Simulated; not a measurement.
A run of the program is set up as follows.

Contents of input.yaml:

```yaml
crystal:
  lattice:
    - [-3.2769, 3.2769, 2.8183]
    - [3.2769, -3.2769, 2.8183]
    - [3.2769, 3.2769, -2.8183]
  atoms:
    - { symbol: Sb, position: [0.84432, 0.65568, 0.5] }
    - { symbol: Sb, position: [0.34432, 0.84432, 0.18864] }
    - { symbol: Sb, position: [0.15568, 0.34432, 0.5] }
    - { symbol: Sb, position: [0.65568, 0.15568, 0.81136] }
    - { symbol: V, position: [0.75, 0.75, 0.0], spin: 2.0 }
    - { symbol: V, position: [0.25, 0.25, 0.0], spin: 2.0 }
hamiltonian:
  xc: pbesol
  pseudopotentials: { kind: paw }
magnetization:
  spin_polarized: true
kpoints:
  mp_grid: { grid: [6, 6, 6] }
  band_path:
    path:
      - [[0.0, 0.0, 0.0], [0.0, 0.0, 0.5], [-0.5, 0.5, 0.5], [0.0, 0.0, 0.0], [0.4349217834, 0.4349217834, -0.4349217834], [0.25, 0.25, 0.25], [0.0, 0.5, 0.0], [-0.4349217834, 0.5650782166, 0.4349217834], [-0.5, 0.5, 0.5]]
      - [[0.0, 0.0, 0.5], [0.25, 0.25, 0.25]]
    npoints: 14
scf:
  occupations: { method: fermi_dirac, width: 0.05 }
  n_extra_bands: 15
output:
  forces: true
  stress: true
  eigenvalues: true
  fatbands: true
```

Potentials or basis: built-in PAW.

Launch:

```bash
$ dft run input.yaml --threads 2 --pin off --max-ram 5632MiB --backend cpu --events-out ev --progress --plain --runs-dir out
```

Problem. Estimate the largest force.

Solution. 0.171 eV/Å.

Problem. Predict the absolute moment.

Solution. 0.00 μB per cell.

Problem. Estimate the band gap on the k mesh.

Solution. None (metal or under the smearing width).

Problem. What does it give for the pressure?

Solution. -3.5 GPa.

Stress tensor (GPa, compression positive):
```
-2.90  0.00  0.00
 0.00 -2.90  0.00
 0.00  0.00 -4.76
```

Caveat: spin-orbit coupling is left out, which moves the levels of the heavy elements; the PAW data sets come from PBE, with cores solved anew for the run's functional, which leaves a small shift of forces and pressure; the starting moments weren't kept.

The PBEsol band structure behind this (6 atoms in its input) took 1.7 min of wall time on 2 threads of Arm Neoverse N1, with a peak memory of 0.96 GiB. The host was shared, so the time is rough. The program was a development build.
